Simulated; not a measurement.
# ZrO2: rattled cells, part 2 of 2

Aim: for ZrO2, compute energies and forces of randomly disturbed cells.

DFT r2SCAN, scalar-relativistic, plane waves, PAW. Earlier steps stand in the parts before.

**11. Point rms move = 0.589 Å**

File input.yaml:

```yaml
crystal:
  lattice:
    - [3.5833874896, 0.0245089849, 0.0458849281]
    - [0.0245089849, 3.5539139147, -0.019041]
    - [0.0660566372, -0.0274117119, 5.1987470218]
  atoms:
    - { symbol: Zr, position: [0.1607610819, -0.0109306658, 0.0545397178] }
    - { symbol: Zr, position: [0.5448581697, 0.4612567497, 0.4741584539] }
    - { symbol: O, position: [-0.142930352, 0.5197837262, 0.0728347455] }
    - { symbol: O, position: [-0.0656960994, 0.6050774845, 0.7563163404] }
    - { symbol: O, position: [0.4991979385, 0.0693696101, 0.2537487076] }
    - { symbol: O, position: [0.5038092612, -0.1445569048, 0.8884020347] }
basis:
  ecutwfc: 500
kpoints:
  mp_grid: { grid: [6, 6, 6] }
hamiltonian:
  xc: r2scan
scf:
  occupations: { method: gaussian, width: 0.05 }
output:
  forces: true
  stress: true
  eigenvalues: true
  write_density: true
  write_potential: true
  elf: true
  volumetric_format: npy
```

Started as:

```bash
> dft run input.yaml --threads 2 --pin off --max-ram 5120MiB --backend cpu --events-out ev --progress --plain --runs-dir out
```

Standard output:

```text
Warning: RAYON_NUM_THREADS=2 ignored (pool sized by the plan → 2); use --threads N
Engine: dft, x86_64-unknown-linux-gnu
Pseudopotentials: kind: paw
Pseudopotential: Zr, paw, valence charge 12, recommended cutoff 500 eV (meta_gga), Zr.paw
Pseudopotential: O, paw, valence charge 6, recommended cutoff 500 eV (meta_gga), O.paw
Functional definition: r2SCAN
  parameter k0 = 0.174
  parameter k1 = 0.065
  parameter a1 = 4.9479
  exchange = r2scan_x(k0 = k0, k1 = k1, a1 = a1)
  correlation = r2scan_c
Crystal: 6 atoms, lattice volume = 66.190 Å³
Basis set: ecut = 500 eV, 1697 PW (Γ), exchange–correlation on 108×108×160 points (64 copies of the dense FFT grid, shifted against one another)
Bands: 30, of which v1, the nominal top of the filled ones, is band 24 counted from 1 (23 counted from 0)
Symmetry: 1 space group operations
Space group: P1 (ITA 1), of the structure as read, at distance tolerance 4.0e-5 Å
k-points: 112 of 216 (time reversal used)
Non-local potential: Zr, projectors of the file, l = 0: 3, l = 1: 2, l = 2: 2, l = 3: 2
Non-local potential: O, projectors of the file, l = 0: 2, l = 1: 2, l = 2: 1
PAW form: soft (Blöchl's): semilocal exchange-correlation on the pseudo side does not see the compensation charge
PAW frozen core: Zr, regenerated for the run's functional (the file was generated under x = pbe(κ = 0.804, μ = 0.2195149727645171), c = pbe(β = 0.06672455060314922))
PAW frozen core: O, regenerated for the run's functional (the file was generated under x = pbe(κ = 0.804, μ = 0.2195149727645171), c = pbe(β = 0.06672455060314922))
PAW one-centre angular grid: Zr, 590 points (default); XC on 160 Gauss nodes
PAW one-centre angular grid: O, 302 points (default); XC on 160 Gauss nodes
Initial density: superposition of atomic densities (neutral atoms: chi_scale 0, normalization atom), corrected by the library's trained network
Initial wavefunctions: pseudopotential atomic-orbital guess
Functional: x = r2scan, c = r2scan; τ floored in thin density (d = 2e-4 eV/Å³)
SCF iter   1: F=—  HF=-10658.154329 eV  |F-HF|=—  |Δ(HF+E_count)|=         —  Δρ=2.40e-2  dr2=5.88e-1  dr2_τ=8.83e-1  ethr=1.77e-3  ⟨swp⟩=6.0  Hψ=14156  notcnv=0
preconditioner: auto → Resta (q_TF=auto, 2.586 Å⁻¹)  ε∞=5.9  [insulator: Δε(μ)=0.642 eV  Ē_g=11.660 eV  σ=0.050 eV  W_gap=1.00  n_scr=20 (ndim 8)  ℏωp=25.8 eV  f_vac=0.000  D(μ)=0.00/eV (n_scr^D=0)  ε∞_Penn≈5.9]
SCF iter   2: F=—  HF=-10658.312131 eV  |F-HF|=—  |Δ(HF+E_count)|=   1.58e-1  Δρ=1.61e-2  dr2=9.82e-2  dr2_τ=3.31e-2  ethr=1.22e-3  ⟨swp⟩=3.0  Hψ=6556  notcnv=0  defer=164
SCF iter   3: F=—  HF=-10658.307710 eV  |F-HF|=—  |Δ(HF+E_count)|=   4.42e-3  Δρ=6.65e-3  dr2=2.58e-2  dr2_τ=1.54e-3  ethr=2.05e-4  ⟨swp⟩=2.0  Hψ=4738  notcnv=0  defer=164
SCF iter   4: F=—  HF=-10658.310027 eV  |F-HF|=—  |Δ(HF+E_count)|=   2.32e-3  Δρ=2.98e-3  dr2=4.55e-3  dr2_τ=5.90e-4  ethr=5.37e-5  ⟨swp⟩=2.6  Hψ=5582  notcnv=0  defer=164
SCF iter   5: F=—  HF=-10658.309840 eV  |F-HF|=—  |Δ(HF+E_count)|=   1.87e-4  Δρ=8.58e-4  dr2=5.19e-4  dr2_τ=3.40e-5  ethr=9.48e-6  ⟨swp⟩=2.0  Hψ=4417  notcnv=0  defer=164
SCF iter   6: F=—  HF=-10658.309957 eV  |F-HF|=—  |Δ(HF+E_count)|=   1.16e-4  Δρ=5.80e-4  dr2=2.76e-4  dr2_τ=2.58e-5  ethr=1.08e-6  ⟨swp⟩=2.0  Hψ=4696  notcnv=0  defer=164
SCF iter   7: F=—  HF=-10658.309929 eV  |F-HF|=—  |Δ(HF+E_count)|=   2.79e-5  Δρ=1.94e-4  dr2=3.47e-5  dr2_τ=2.08e-6  ethr=5.75e-7  ⟨swp⟩=2.0  Hψ=4368  notcnv=0  defer=164
SCF iter   8: F=—  HF=-10658.309931 eV  |F-HF|=—  |Δ(HF+E_count)|=   1.96e-6  Δρ=6.60e-5  dr2=3.38e-6  dr2_τ=3.12e-7  ethr=7.22e-8  ⟨swp⟩=2.1  Hψ=4338  notcnv=0  defer=164
SCF iter   9: F=—  HF=-10658.309931 eV  |F-HF|=—  |Δ(HF+E_count)|=   7.68e-8  Δρ=3.08e-5  dr2=5.48e-7  dr2_τ=8.14e-8  ethr=7.05e-9  ⟨swp⟩=2.0  Hψ=4652  notcnv=0  defer=164
SCF iter  10: F=-10658.309931 eV  HF=-10658.309931 eV  |F-HF|=1.13e-8  |Δ(HF+E_count)|=   1.09e-9  Δρ=6.48e-6  dr2=2.61e-8  dr2_τ=3.54e-9  ethr=2.08e-10  ⟨swp⟩=14.0  Hψ=24173  notcnv=0
SCF 1 converged in 10 iterations: F = -10658.309931 eV  dr2 = 2.61e-8
SCF converged after 10 iterations
Free energy (F): -10658.309931 eV
Harris-Foulkes:  -10658.309931 eV  (|F-HF|=1.13e-8)
Internal energy: -10658.309931 eV  (E = F + TS)
E sigma→0 (E₀):  -10658.309931 eV
Fermi energy:    14.125683 eV
--- Per-component energies (eV) ---
  E_band       = -157.035496
  E_kinetic    = 1421.954769
  E_local      = -2834.590385  (includes V_loc(G=0)·N_el)
  E_nonlocal   = 349.684878
  E_hartree    = 1013.515042
  E_xc         = -617.093585
  E_vxc        = -862.813641  (∫ρ·V_xc dr)
  E_paw        = -6584.106481  (= ΣΔE_a)
  E_vpaw       = -311.159954  (= ΣTr[D̂ρ^β])
  E_aug_tail   = 0.004265  (compensation charges beyond the density's cutoff)
  E_vtau       = 52.853071  (kinetic-family band-sum trace: ∫τ·v_τ [+ j·A + Jᵃ·Aᵃ] dr)
  E_ewald      = -3407.221186
  E_core_change = -0.457247  (= ΣΔE_core)
  E_smearing   = -0.000000  (= −TS)
  E_closure    = -0.000000  (closes the sum)
  Σ components = -10658.309931   (vs F -10658.309931, Δ=0.00e0)
--- Forces (eV/Å), atoms counted from 1 ---
  atom   1  Zr   -25.72628244     3.09929933    -2.98870814
  atom   2  Zr     1.71610821     6.12869734     5.56510937
  atom   3  O      1.48567152    -2.85802723     8.61019527
  atom   4  O      3.74362475    -3.98334949   -11.02113349
  atom   5  O     10.02832454    -1.93937165    13.24931172
  atom   6  O      8.75259061    -0.44719219   -13.41476355
  max |Σ_I F_I| component: 5.61e-5 eV/Å
--- Stress (GPa, compression-positive) ---
      107.562776     -11.056515       1.708238
      -11.056544      56.184697      29.344064
        1.708245      29.344056      91.775218
  P = ⅓ Tr σ = 85.1742 GPa (851.742 kbar)
--- Band table (eV; the first three rows and the last of 112) ---
  k-point 0: bands = ["-37.9302", "-35.7495", "-16.6532", "-15.6686", "-15.3866", "-15.0424", "-14.7224", "-12.8579", "-8.5430", "-5.4941", "-4.3439", "-3.0836", "4.7536", "5.5841", "5.8265", "7.2906", "8.0301", "8.4320", "9.1111", "9.7645", "10.3549", "10.8405", "12.4979", "13.5237", "14.4086", "15.1340", "16.0586", "16.5000", "18.1541", "19.2435"]
  k-point 1: bands = ["-37.9300", "-35.7497", "-16.6303", "-15.6664", "-15.3828", "-15.0475", "-14.7716", "-12.8585", "-8.4388", "-5.5889", "-4.3466", "-3.0820", "4.8375", "5.5331", "5.8218", "7.2764", "8.0357", "8.5020", "9.1409", "9.8031", "10.3540", "10.8791", "12.1925", "13.1139", "15.0005", "15.2335", "15.9306", "16.6105", "18.0221", "19.1793"]
  k-point 2: bands = ["-37.9297", "-35.7503", "-16.5815", "-15.6617", "-15.3718", "-15.0668", "-14.8662", "-12.8598", "-8.2104", "-5.8001", "-4.3506", "-3.0787", "4.9714", "5.4800", "5.8080", "7.2358", "8.2260", "8.5686", "9.1556", "9.6815", "10.5016", "10.8605", "11.6318", "12.9630", "15.2909", "15.6186", "15.7629", "16.7569", "17.8636", "19.0138"]
  k-point 111: bands = ["-37.8963", "-35.7011", "-16.8938", "-15.9359", "-15.3996", "-15.2037", "-14.8874", "-13.3606", "-7.5716", "-5.5700", "-4.2234", "-2.9868", "5.1419", "6.1189", "6.7682", "7.1228", "7.4936", "8.2228", "9.0298", "9.9768", "10.5661", "11.8111", "12.5112", "13.1455", "15.6067", "15.7936", "16.6988", "17.2085", "17.6127", "19.0266"]
```

It took 56 s on 2 threads of Intel Xeon at 2.50GHz (Skylake/Cascade Lake), shared host; peak memory 0.58 GiB.

Density in a lattice plane of the grid's cell (edges 3.55 and 5.20 Å, at 0.504 of the third edge), which holds Zr and O.

Values in e/Å³, 12 rows by 8 columns:
```
2.73 0.42 0.08 0.05 0.10 0.66 4.32 7.26
1.97 0.34 0.08 0.05 0.10 0.58 3.46 5.43
0.53 0.16 0.07 0.08 0.11 0.26 0.79 1.14
0.13 0.09 0.15 0.42 0.53 0.29 0.20 0.19
0.07 0.11 0.70 2.59 3.12 1.45 0.25 0.08
0.13 0.24 1.65 3.99 3.61 3.08 0.49 0.11
0.59 0.79 1.56 3.78 4.06 2.42 0.41 0.27
3.17 3.83 1.51 1.52 1.84 0.74 0.27 0.79
6.31 6.74 1.83 0.38 0.25 0.16 0.24 1.34
3.27 3.30 0.86 0.19 0.13 0.11 0.18 0.77
0.67 0.54 0.21 0.11 0.12 0.15 0.26 0.48
1.05 0.28 0.09 0.07 0.10 0.31 1.29 2.26
```
Columns run along the first of these edges and rows up along the second, over one cell in 8 and 12 even steps from the bottom left corner. Atoms in the plane (fractional): Zr at (0.46, 0.47), O at (0.07, 0.25), O at (0.86, 0.89).

ELF in the same plane.

Ten even steps from ' ' (0.02) to '@' (0.85):
```
@@##==..          ::**@@@@%%##%%
@@@@**--..        ==%%@@%%++==##
@@@@##==..        ==%%@@@@**++##
@@%%**--..        ::**@@@@@@@@@@
%%##==..            ::**%%@@@@@@
**==..      ....      ..==**####
::..    ..--++**++==..    ..::--
      ..==%%@@@@@@@@##--..      
      ::##@@@@##%%@@@@##--      
....  --##@@**::--##@@%%==    ..
++++----**%%**----##@@##--  ..==
%%%%##====##%%%%%%@@%%++....==##
@@@@@@##++==##@@@@@@**::..==##@@
##++##%%##--::==++==::  ::**@@@@
**--++%%%%++..  ..      ::##@@@@
%%##%%@@%%++..          ..++%%@@
@@@@@@@@##--..  ....      ..++%%
==++++++--..    ....      ....::
::....              ..::==++==--
**--..              --##@@@@@@%%
```
Columns run along the first of these edges and rows up along the second, over one cell in 16 and 20 even steps from the bottom left corner. Atoms in the plane (fractional): Zr at (0.46, 0.47), O at (0.07, 0.25), O at (0.86, 0.89).

Both are smooth fields of the valence electrons: close to the nuclei they are not physical.

Outside the cores ELF peaks at 0.87 beside O, off the lines to its neighbours, 0.6 Å from O; 0.86 in the shell around O, 0.6 Å from O.

**12. At rms move = 0.337 Å**

File input.yaml:

```yaml
crystal:
  lattice:
    - [3.6704342105, -0.0307174742, 0.0212057433]
    - [-0.0307174742, 3.6551969441, 0.0074223905]
    - [0.0305281091, 0.0106853858, 5.2638114948]
  atoms:
    - { symbol: Zr, position: [-0.0870302562, 0.0411827467, -0.0099018365] }
    - { symbol: Zr, position: [0.5116389782, 0.4976974409, 0.4880508654] }
    - { symbol: O, position: [0.0286315785, 0.5151390636, 0.1891160591] }
    - { symbol: O, position: [-0.0059504384, 0.5979267676, 0.6502012638] }
    - { symbol: O, position: [0.5035393477, -0.1128947666, 0.3569252209] }
    - { symbol: O, position: [0.5491707902, -0.0390512522, 0.8256084273] }
basis:
  ecutwfc: 500
kpoints:
  mp_grid: { grid: [6, 6, 6] }
hamiltonian:
  xc: r2scan
scf:
  occupations: { method: gaussian, width: 0.05 }
output:
  forces: true
  stress: true
  eigenvalues: true
```

Started as:

```bash
> dft run input.yaml --threads 2 --pin off --max-ram 5120MiB --backend cpu --events-out ev --progress --plain --runs-dir out
```

Standard output, shortened:

```text
[...]
SCF converged after 8 iterations
Free energy (F): -10669.850411 eV
[...]
E sigma→0 (E₀):  -10669.850411 eV
Fermi energy:    12.567336 eV
[...]
--- Forces (eV/Å), atoms counted from 1 ---
  atom   1  Zr    11.53686755    -0.76952409     5.70190231
  atom   2  Zr    -0.72408238   -12.15887225     5.98538759
  atom   3  O     -1.40611070    -1.21810209    -1.70738238
  atom   4  O      1.55768941    -2.12609430     2.52077289
  atom   5  O      0.54906750    15.97619316    -7.91995181
  atom   6  O    -11.51349707     0.29622937    -4.58076945
[...]
--- Stress (GPa, compression-positive) ---
       38.325506       3.162376      22.649373
        3.162375      38.810718      -9.926395
       22.649374      -9.926401      34.066479
  P = ⅓ Tr σ = 37.0676 GPa (370.676 kbar)
--- Band table (eV; the first three rows and the last of 112) ---
[...]
```

It took 41 s on 2 threads of Intel Xeon at 2.50GHz (Skylake/Cascade Lake), shared host; peak memory 0.58 GiB.

**13. All points together**

Collected from the runs (energy zero: the undisturbed cell):

```csv
rms move (Å),ΔE (meV/atom),largest force (eV/Å),shortest distance (Å),pressure (GPa),gap on the mesh (eV)
0.000,0.0,0.06,2.08,1.5,4.57
0.040,17.2,1.58,2.02,2.4,4.35
0.040,12.5,1.25,2.02,2.5,4.52
0.054,122.1,1.84,1.98,31.6,4.71
0.149,213.7,5.70,1.83,9.9,4.11
0.184,510.7,7.87,1.81,1.1,1.93
0.311,713.5,7.53,1.81,9.7,3.03
0.337,1072.7,17.84,1.58,37.1,4.00
0.589,2996.1,26.08,1.55,85.2,0.57
```

**14. What came out**

What follows sums up all 2 parts.

| quantity | value |
| --- | --- |
| costliest cell | 2996.1 meV/atom at an rms move of 0.589 Å |

The cost runs from 12.5 to 2996.1 meV/atom. Energy over the square of the rms move lies between 7.4 and 41.1 eV/Å² per atom; a harmonic solid under isotropic random moves would keep it roughly constant, while strain and close contacts change it. The gap on the mesh stays between 0.57 and 4.71 eV. Where forces pass 15 eV/Å atoms stand far too close, the PAW spheres overlap strongly and those numbers are rough.
